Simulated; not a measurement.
The following input was run with an electronic-structure code.

```yaml
crystal:
  lattice:
    - [3.8946211152, 0.0, 0.0]
    - [0.0, 3.8946211152, 0.0]
    - [0.0, 0.0, 3.8946211152]
  atoms:
    - { symbol: Cd, position: [0.0, 0.0, 0.0] }
    - { symbol: Ni, position: [0.0, 0.5, 0.5] }
    - { symbol: Ni, position: [0.5, 0.0, 0.5] }
    - { symbol: Ni, position: [0.5, 0.5, 0.0] }
    - { symbol: "N", position: [0.5, 0.5, 0.5] }
basis:
  ecutwfc: 420
kpoints:
  mp_grid: { grid: [10, 10, 10] }
hamiltonian:
  xc: pbe
scf:
  occupations: { method: gaussian, width: 0.1 }
output:
  forces: true
  stress: true
  eigenvalues: true
```

It can be run as
```bash
dft run input.yaml --threads 1 --pin off --backend cpu --events-out ev --progress --plain --runs-dir out  # memory cap (--max-ram) not shown
```

All numbers below come from an electronic-structure code, DFT PBE, scalar-relativistic, plane waves, PAW.

Part of what the program printed, abridged (final results; tables in files aren't shown):

```
SCF 1 converged in 7 iterations: F = -26157.891025 eV  dr2 = 2.70e-8
SCF converged after 7 iterations
Free energy (F): -26157.891025 eV
Harris-Foulkes:  -26157.891025 eV  (|F-HF|=1.20e-8)
Internal energy: -26157.875622 eV  (E = F + TS)
E sigma→0 (E₀):  -26157.883324 eV
Entropy (-TS):   -0.015403 eV (-3.081 meV/atom)
Fermi energy:    16.606196 eV
--- Per-component energies (eV) ---
  E_band       = -1241.528022
  E_kinetic    = 1482.879048
  E_local      = -13858.809593  (includes V_loc(G=0)·N_el)
  E_nonlocal   = 2001.399054
  E_hartree    = 5957.241606
  E_xc         = -489.403844
  E_vxc        = -623.827329  (∫ρ·V_xc dr)
  E_paw        = -9111.853158  (= ΣΔE_a)
  E_vpaw       = -2157.640773  (= ΣTr[D̂ρ^β])
  E_aug_tail   = 0.002001  (compensation charges beyond the density's cutoff)
  E_ewald      = -12139.330735
  E_smearing   = -0.015403  (= −TS)
--- Forces (eV/Å), atoms counted from 1 ---
  atom   1  Cd     0.00000000     0.00000000     0.00000000
  atom   2  Ni     0.00000000     0.00000000     0.00000000
  atom   3  Ni     0.00000000     0.00000000     0.00000000
  atom   4  Ni     0.00000000     0.00000000     0.00000000
  atom   5  N      0.00000000     0.00000000     0.00000000
--- Stress (GPa, compression-positive) ---
       -5.012452       0.000000       0.000000
        0.000000      -5.012452       0.000000
        0.000000       0.000000      -5.012452
  P = ⅓ Tr σ = -5.0125 GPa (-50.125 kbar)
--- Band table (eV; the first three rows and the last of 56) ---
  k-point 0: bands = ["-86.3902", "-86.3816", "-86.3816", "-85.9414", "-47.2123", "-47.2123", "-47.2123", "-46.9965", "-46.9965", "-46.9965", "-46.5981", "-46.5981", "-46.5981", "-46.5961", "-46.5961", "-46.5961", "-0.0035", "7.7595", "7.7595", "8.0110", "8.0110", "8.0110", "9.3379", "11.8511", "11.8511", "11.8511", "13.8352", "13.8352", "13.8352", "14.4560", "14.4560", "15.2056", "15.2056", "15.6424", "15.6424", "15.6424", "16.0280", "16.0280", "16.0280", "16.2608", "17.7741", "20.4087", "20.4087", "20.4087", "22.3173", "22.3173", "27.1739", "27.2523"]
  k-point 1: bands = ["-86.3901", "-86.3817", "-86.3816", "-85.9414", "-47.2122", "-47.2122", "-47.2122", "-46.9964", "-46.9964", "-46.9963", "-46.5985", "-46.5981", "-46.5981", "-46.5962", "-46.5962", "-46.5961", "0.0327", "7.7689", "7.7831", "8.0058", "8.0058", "8.0146", "9.3641", "11.6406", "11.8231", "11.8231", "13.8356", "13.8761", "13.8761", "14.4022", "14.4933", "15.2033", "15.2726", "15.6022", "15.6022", "15.6335", "16.0281", "16.0329", "16.0329", "16.2292", "17.8472", "19.8498", "20.5302", "20.5302", "22.3460", "22.9551", "26.8306", "27.0392"]
  k-point 2: bands = ["-86.3895", "-86.3823", "-86.3816", "-85.9415", "-47.2120", "-47.2120", "-47.2120", "-46.9960", "-46.9960", "-46.9956", "-46.5998", "-46.5983", "-46.5983", "-46.5966", "-46.5966", "-46.5962", "0.1305", "7.7937", "7.8357", "7.9922", "7.9922", "8.0240", "9.3963", "11.2741", "11.7568", "11.7568", "13.8366", "13.9665", "13.9665", "14.1831", "14.6009", "15.1968", "15.3116", "15.5136", "15.5136", "15.6103", "16.0283", "16.0489", "16.0489", "16.1369", "18.0308", "19.0854", "20.8486", "20.8486", "22.4365", "24.0573", "25.9361", "26.5403"]
  k-point 55: bands = ["-86.3844", "-86.3844", "-86.3844", "-85.9415", "-47.2580", "-47.1878", "-47.1878", "-46.9991", "-46.9991", "-46.9991", "-46.6147", "-46.6147", "-46.6147", "-46.5791", "-46.5791", "-46.5791", "1.2132", "7.5547", "7.5547", "7.5547", "8.2634", "8.2634", "9.7293", "9.7293", "9.7293", "12.3101", "14.7741", "14.7741", "14.7741", "14.7893", "14.7893", "14.7893", "15.2817", "15.2817", "15.2817", "15.8061", "15.8061", "16.0734", "16.0734", "16.0734", "17.5586", "17.5586", "17.5586", "19.5141", "24.4747", "24.4747", "24.4747", "25.8385"]
```

The calculation finished and met its thresholds.

Timing: the PBE single point behind this (5 atoms in its input) took 6.8 s of wall time on one thread (processor not recorded). The program was a development build.
